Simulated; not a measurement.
# Convergence of ZrO

```
CELL_PARAMETERS angstrom
0.00000 2.31000 2.31000
2.31000 0.00000 2.31000
2.31000 2.31000 0.00000
ATOMIC_POSITIONS crystal
Zr 0.00000 0.00000 0.00000
O 0.50000 0.50000 0.50000
```

Atom numbers follow the list: Zr1, O2.

The cell comes from COD entry 9008779, which wasn't checked; take it as a given geometry.

Method: DFT, PBE, all-electron LAPW, scalar-relativistic.

Settings: a Γ-centred 10×10×10 k mesh, Fermi–Dirac smearing of 0.02 eV, basis error target 0.5 meV/atom, no spin polarisation. One setting is then changed at a time.

```tsv
k mesh	free energy less the base's (meV/atom)	P (GPa)	cutoff chosen (eV)
10×10×10 (base)	0.0	-3.01	308
3×3×3	86.6	1.97	308
5×5×5	26.0	-2.85	308
8×8×8	11.5	-1.86	308
14×14×14	3.6	-2.74	308
```

Time and hardware: 5 timed runs behind this (inputs of 2 atoms) took 1.2 to 14 s of wall time each (median 3.4 s), on one thread (processor not recorded). The program was a development build.
